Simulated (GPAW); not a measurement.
# Cr (Im-3m) in GPAW: settings compared, part 2 of 2

GPAW 26.7.0. The steps go on from the part before.

## 3. Single point, LDA, collinear spin, ferromagnetic start

File run.py:

```python
from ase.dft.bandgap import bandgap
from ase.io import write
from ase.spacegroup import crystal
from ase.units import GPa
from gpaw import GPAW, PW

# Cr 2a
atoms = crystal(['Cr'],
                basis=[[0.0, 0.0, 0.0]],
                spacegroup=229, setting=1,  # Im-3m
                cellpar=[2.96889936, 2.96889936, 2.96889936, 90.0, 90.0, 90.0],
                primitive_cell=True)
atoms.set_initial_magnetic_moments([4.0])

calc = GPAW(mode=PW(400),
            xc='LDA',
            kpts={'size': (10, 10, 10), 'gamma': True},
            occupations={'name': 'fermi-dirac', 'width': 0.05},
            nbands=11,
            maxiter=120,
            txt='gpaw.txt')
atoms.calc = calc
energy = atoms.get_potential_energy()
forces = atoms.get_forces()
stress = atoms.get_stress()
calc.write('gs.gpw')
write('result.traj', atoms)
print(f'Energy: {energy:.6f} eV')
print('Forces (eV/A):')
print(forces.round(4))
print('Stress (GPa):', (stress / GPa).round(3))
print('Moments:', calc.get_magnetic_moments().round(3))
print('Fermi level:', round(calc.get_fermi_level(), 4), 'eV')
print(f'Gap: {bandgap(calc)[0]:.4f} eV, direct: {bandgap(calc, direct=True)[0]:.4f} eV')
```

Potentials or basis: the program's PAW data sets (release 1.2.1) made for this functional, pw.

On the command line:

```
$ OMP_NUM_THREADS=1 python run.py
```

gpaw.txt:

```text
__  _  _
 | _ |_)|_||  |
 |__||  | ||/\| - 26.7.0

Input parameters:
  mode=PW(ecut=400.0),
  kpts=MonkhorstPack(size=(10, 10, 10), gamma=True),
  maxiter=120,
  nbands=11,
  occupations=Occupations(name='fermi-dirac', width=0.05),
  xc=XC(name='LDA')

Diagonalizing LCAO Hamiltonian
Converting LCAO to pw mode

       Cr

Atoms  # Å, Bohr magnetons
|   | symbol |        x |        y |        z |    initial magnetic moments |
|---|--------|----------|----------|----------|-----------------------------|
| 0 |     Cr | 0.000000 | 0.000000 | 0.000000 | ( 0.0000,  0.0000,  4.0000) |

Unit cell  # Å
| periodic |         x |         y |         z |  lengths |     angles |
|----------|-----------|-----------|-----------|----------|------------|
|      yes | -1.484450 |  1.484450 |  1.484450 | 2.571142 | 109.471221 |
|      yes |  1.484450 | -1.484450 |  1.484450 | 2.571142 | 109.471221 |
|      yes |  1.484450 |  1.484450 | -1.484450 | 2.571142 | 109.471221 |

Number of symmetries: 48
Symmetry operations  # r_c * U_cc + t_c -> r_c
|    | kind |            matrix            |
|----|------|------------------------------|
|  0 |  σ   |  1, 1, 1,  0, 0,-1,  0,-1, 0 |
|  1 |  C4  |  1, 1, 1,  0, 0,-1, -1, 0, 0 |
|  2 |  C2  |  1, 1, 1,  0,-1, 0,  0, 0,-1 |
|  3 |  S6  |  1, 1, 1,  0,-1, 0, -1, 0, 0 |
|  4 |  S6  |  1, 1, 1, -1, 0, 0,  0, 0,-1 |
|  5 |  C4  |  1, 1, 1, -1, 0, 0,  0,-1, 0 |
|  6 |  E   |  1, 0, 0,  0, 1, 0,  0, 0, 1 |
|  7 |  σ   |  1, 0, 0,  0, 1, 0, -1,-1,-1 |
|  8 |  σ   |  1, 0, 0,  0, 0, 1,  0, 1, 0 |
|  9 |  C3  |  1, 0, 0,  0, 0, 1, -1,-1,-1 |
| 10 |  C3  |  1, 0, 0, -1,-1,-1,  0, 1, 0 |
| 11 |  σ   |  1, 0, 0, -1,-1,-1,  0, 0, 1 |
| 12 |  σ   |  0, 1, 0,  1, 0, 0,  0, 0, 1 |
| 13 |  C2  |  0, 1, 0,  1, 0, 0, -1,-1,-1 |
| 14 |  C3  |  0, 1, 0,  0, 0, 1,  1, 0, 0 |
| 15 |  S4  |  0, 1, 0,  0, 0, 1, -1,-1,-1 |
| 16 |  S4  |  0, 1, 0, -1,-1,-1,  1, 0, 0 |
| 17 |  C3  |  0, 1, 0, -1,-1,-1,  0, 0, 1 |
| 18 |  C3  |  0, 0, 1,  1, 0, 0,  0, 1, 0 |
| 19 |  S4  |  0, 0, 1,  1, 0, 0, -1,-1,-1 |
| 20 |  σ   |  0, 0, 1,  0, 1, 0,  1, 0, 0 |
| 21 |  C3  |  0, 0, 1,  0, 1, 0, -1,-1,-1 |
| 22 |  C2  |  0, 0, 1, -1,-1,-1,  1, 0, 0 |
| 23 |  S4  |  0, 0, 1, -1,-1,-1,  0, 1, 0 |
| 24 |  C4  |  0, 0,-1,  1, 1, 1,  0,-1, 0 |
| 25 |  σ   |  0, 0,-1,  1, 1, 1, -1, 0, 0 |
| 26 |  S6  |  0, 0,-1,  0,-1, 0,  1, 1, 1 |
| 27 |  C2  |  0, 0,-1,  0,-1, 0, -1, 0, 0 |
| 28 |  C4  |  0, 0,-1, -1, 0, 0,  1, 1, 1 |
| 29 |  S6  |  0, 0,-1, -1, 0, 0,  0,-1, 0 |
| 30 |  S6  |  0,-1, 0,  1, 1, 1,  0, 0,-1 |
| 31 |  C4  |  0,-1, 0,  1, 1, 1, -1, 0, 0 |
| 32 |  C4  |  0,-1, 0,  0, 0,-1,  1, 1, 1 |
| 33 |  S6  |  0,-1, 0,  0, 0,-1, -1, 0, 0 |
| 34 |  σ   |  0,-1, 0, -1, 0, 0,  1, 1, 1 |
| 35 |  C2  |  0,-1, 0, -1, 0, 0,  0, 0,-1 |
| 36 |  C2  | -1, 0, 0,  1, 1, 1,  0, 0,-1 |
| 37 |  S6  | -1, 0, 0,  1, 1, 1,  0,-1, 0 |
| 38 |  S6  | -1, 0, 0,  0, 0,-1,  1, 1, 1 |
| 39 |  C2  | -1, 0, 0,  0, 0,-1,  0,-1, 0 |
| 40 |  C2  | -1, 0, 0,  0,-1, 0,  1, 1, 1 |
| 41 |  i   | -1, 0, 0,  0,-1, 0,  0, 0,-1 |
| 42 |  S4  | -1,-1,-1,  1, 0, 0,  0, 1, 0 |
| 43 |  C3  | -1,-1,-1,  1, 0, 0,  0, 0, 1 |
| 44 |  C3  | -1,-1,-1,  0, 1, 0,  1, 0, 0 |
| 45 |  σ   | -1,-1,-1,  0, 1, 0,  0, 0, 1 |
| 46 |  S4  | -1,-1,-1,  0, 0, 1,  1, 0, 0 |
| 47 |  C2  | -1,-1,-1,  0, 0, 1,  0, 1, 0 |

BZ-sampling:
  Number of BZ points: 1000
  Number of IBZ points: 47

  Monkhorst-Pack size: [10, 10, 10]
  Monkhorst-Pack shift: [0.05, 0.05, 0.05]

K-points  # in reciprocal-cell coordinates
|     |                                coordinates |     weight |
|-----|--------------------------------------------|------------|
|   0 | (  0.00000000,   0.00000000,   0.00000000) | 0.00100000 |
|   1 | (  0.10000000,   0.00000000,   0.00000000) | 0.01200000 |
|   2 | (  0.10000000,   0.10000000,  -0.10000000) | 0.00600000 |
|   3 | (  0.20000000,   0.00000000,  -0.10000000) | 0.02400000 |
|   4 | (  0.20000000,   0.00000000,   0.00000000) | 0.01200000 |
|   5 | (  0.20000000,   0.10000000,  -0.10000000) | 0.02400000 |
|   6 | (  0.20000000,   0.20000000,  -0.20000000) | 0.00600000 |
|   7 | (  0.30000000,  -0.10000000,  -0.10000000) | 0.00800000 |
|   8 | (  0.30000000,   0.00000000,  -0.10000000) | 0.04800000 |
|   9 | (  0.30000000,   0.00000000,   0.00000000) | 0.01200000 |
| ... |                                            |            |
|  46 | (  0.50000000,   0.50000000,   0.50000000) | 0.00100000 |

Plane wave coefficients: 243
Cutoff: 400.0 eV

Spin-components: 2 (collinear spins)
Bands:           11
Projectors:      6
Spin-degeneracy: 1
Datatype:        complex128

Parallelization:
  kpt:    1
  domain: 1
  band:   1

Density:
  Valence electrons: 6.0
  Components: 2
  Grid points: [12 12 12]
  Charge: 0.0  # |e|

Potential:
  Grid points: [12 12 12]

species:
  Cr:
    name:    Chromium
    Z:       24.0
    valence: 6
    core:    18
    charge:  0.0  # [|e|]
    compensation charges:
      type: gauss
      rc: 0.35  # [Å]
      lmax: 2
    cutoffs:
      filter: 2.14  # [Å]
      core: 3.04  # [Å]
    projectors
    | kind |    occ | energy [eV] | rcut [Å] |
    |------|--------|-------------|----------|
    |   4s |  1.000 |      -4.191 |    1.164 |
    |   4p |  0.000 |      -1.079 |    1.217 |
    |   3d |  5.000 |      -3.128 |    1.111 |
    |    s |        |      23.021 |    1.164 |
    |    p |        |      26.132 |    1.217 |
    |    d |        |      24.083 |    1.111 |

    Using partial waves for Cr as LCAO basis

Reference energy: -28526.683362  # eV

eigensolver:
  PPCG
  Converge bands: occupied
  niter=2

density mixing:
  MSR1-Mixer
  Pratt-step length: 0.05
  Maximum mixing coefficient: 0.75
  Old densities: 10
  SVD Regularization: 0.005
  Good broyden scale: 1.0
  Trust region scale: 1.0
  Backstep threshold: 4.0
  History deletion threshold: 6.0
  Fourier metric: weight=20.0, sigma=0.015

occupation numbers:
  Fermi-Dirac:
    width: 0.0500  # eV

poisson solver:
  ecut: 3200.0  # eV

xc functional:
  name: None

convergence criteria:
- Maximum [total energy] change in last 3 cyles: 0.0005 eV / valence electron
- Maximum integral of absolute [dens]ity change: 0.0001 electrons / valence electron
- Maximum integral of absolute [eigenst]ate change: 4e-08 eV^2 / valence electron
maximum number of iterations: 120

SCF iterations
|iter     | |      energy | eigst |  dens |  magmom |
|---------|-|-------------|-------|-------|---------|
|iter:   1| |   -8.756899 | -0.10 |       |  +4.0009|
|iter:   2| |   -8.810548 | -2.34 | -0.47 |  +3.9099|
|iter:   3| |  -10.284036 | -0.37 | -0.47 |  -1.2935|
|iter:   4| |  -10.197213 | -0.25 | -0.51 |  +1.1512|
|iter:   5| |  -10.029559 | -0.66 | -0.62 |  -1.3283|
|iter:   6| |  -10.202601 | -1.39 | -0.68 |  +0.3422|
|iter:   7| |  -10.202193 | -2.27 | -1.20 |  +0.0973|
|iter:   8| |  -10.203056c| -3.34 | -1.88 |  +0.0011|
|iter:   9| |  -10.203059c| -4.91 | -2.61 |  -0.0118|
|iter:  10| |  -10.203085c| -5.33 | -2.74 |  -0.0010|
|iter:  11| |  -10.203081c| -6.72 | -3.64 |  +0.0005|
|iter:  12| |  -10.203081c| -7.80c| -4.10c|  -0.0001|

Converged in 12 steps
Energy contributions relative to reference atoms: (reference = -28526.683362)

Energy contributions:
  Kinetic:         -23.343144
  Coulomb:          15.766200
  Zero:              0.115177
  External:          0.000000
  Xc:               -2.736748
  Entropy:          -0.009131
  Spinorbit:         0.000000
  ----------------------------
  Free energy:     -10.207646
  Extrapolated:    -10.203081

dipole moment: (-3.691304, -3.691304, -3.691304)  # |e|*Ang

Total magnetic moment: (0.000000, 0.000000, -0.000066)

Local magnetic moments
|        x |        y |         z |
|----------|----------|-----------|
| 0.000000 | 0.000000 | -0.000028 |  # Cr   0

Fermi level: 9.217
Eigenvalues  # (at kpt = [0.000, 0.000, 0.000])
| band index |      eig [eV] | occ [0-1] |      eig [eV] | occ [0-1] |
|------------|---------------|-----------|---------------|-----------|
|          0 |         1.928 |     1.000 |         1.928 |     1.000 |
|          1 |         8.413 |     1.000 |         8.413 |     1.000 |
|          2 |         8.413 |     1.000 |         8.413 |     1.000 |
|          3 |         8.413 |     1.000 |         8.413 |     1.000 |
|          4 |        10.072 |     0.000 |        10.072 |     0.000 |
|          5 |        10.072 |     0.000 |        10.072 |     0.000 |
|          6 |        15.132 |     0.000 |        15.132 |     0.000 |
|          7 |        18.714 |     0.000 |        18.714 |     0.000 |
|          8 |        18.714 |     0.000 |        18.714 |     0.000 |
|          9 |        18.714 |     0.000 |        18.714 |     0.000 |
|         10 |        31.520 |     0.000 |        31.520 |     0.000 |

No gap
No difference between direct/indirect transitions

Forces  # eV/Ang
|       x |       y |        z |
|---------|---------|----------|
| 0.00000 | 0.00000 | -0.00000 |  # Cr   0

Stress tensor  # eV/Ang^3
|         x |         y |         z |
|-----------|-----------|-----------|
|  0.251300 | -0.000000 | -0.000000 |
| -0.000000 |  0.251300 |  0.000000 |
| -0.000000 |  0.000000 |  0.251300 |

# Writing to gs.gpw (mode='')
```

The run converged, but some of its settings lie outside the range that counts as converged, so its numbers aren't taken as properties of the crystal.

What came out:

| Quantity | Value |
| --- | --- |
| Free energy | -10.2076 eV |
| Pressure | -40.3 GPa |
| Band gap on the k mesh | none (metal or under the smearing width) |
| Net moment | 0.00 μB per cell |

Caveat: the cutoff is short for stress and forces, so pressures can be off by a GPa or more; the starting moments collapsed, and a magnetic state may lie lower; the pressure on the cell as given is tens of GPa.
